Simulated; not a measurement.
The cell is a 16-atom cell of P3N5 (C2/c) from a materials database; cell and atoms were relaxed with r2SCAN. Space group C2/c (No. 15), monoclinic; conventional cell a = 8.132 Å, b = 5.863 Å, c = 9.183 Å, β = 115.7°, 12.32 Å³ an atom. P is surrounded by 4 N at 1.56–1.67 Å; P is surrounded by 4 N at 1.55–1.71 Å and 1 P at 2.56 Å; N is surrounded by 3 P at 1.67–1.71 Å; N is surrounded by 2 P at 1.56 Å; N is surrounded by 2 P at 1.55 Å.

The questions ask for values computed with an electronic-structure code on this geometry. Spin-unpolarised throughout; all numbers are computed.

Question: Is there a gap with r2SCAN, and of what kind?

Answer: The r2SCAN gap is indirect, 4.15 eV (Γ to V₂), below the direct gap of 4.41 eV at V₂.

Question: Estimate the gap with PBE on 6×6×4.

Answer: The PBE gap is indirect, 3.67 eV (Γ to V₂), below the direct gap of 3.92 eV at V₂. The gap differs by -0.48 eV from r2SCAN's.

Question: What does HSE06 give for the gap (4×4×2 mesh)?

Answer: The HSE06 gap is indirect, 5.06 eV (Γ to V₂), below the direct gap of 5.33 eV at V₂. The gap differs by +0.91 eV from r2SCAN's.

Question: Estimate the gap with PBE0 on 4×4×2.

Answer: PBE0 gives an indirect gap of 5.81 eV, from Γ to V₂; the least direct gap is 6.08 eV at V₂. The gap differs by +1.66 eV from r2SCAN's.

Question: How strongly does the crystal screen a field with clamped ions (r2SCAN)?

Answer: ε∞: a tensor with principal values 3.55, 3.76, 4.02. Born charges, averaged over directions: P +4.25 to +4.30, N -2.68 to -2.52 e. The program notes that the ground state's band table doesn't vouch for all the bands that the response reads.

Question: What do these levels agree on?

Answer: r2SCAN covers 35 % of the step from PBE to HSE06. Among these functionals the gap stays indirect.

The meshes of the hybrids are coarse, so their gaps aren't converged to the digits shown.

Time and hardware: 7 timed runs behind this (inputs of 16 atoms) needed 25 s to 3.9 min of wall time each (median 48 s), on one NVIDIA H100 GPU, with 2 threads of AMD EPYC 7R13 (Zen 3). Among them: PBE relaxation, 25 s; r2SCAN single point, 36 s; PBE band structure, 37 s; r2SCAN relaxation, 48 s; PBE0 single point, 2.1 min; HSE06 single point, 2.4 min. Each time covers all that its run computed. The hosts were shared, so the times are rough. The program was a development build.
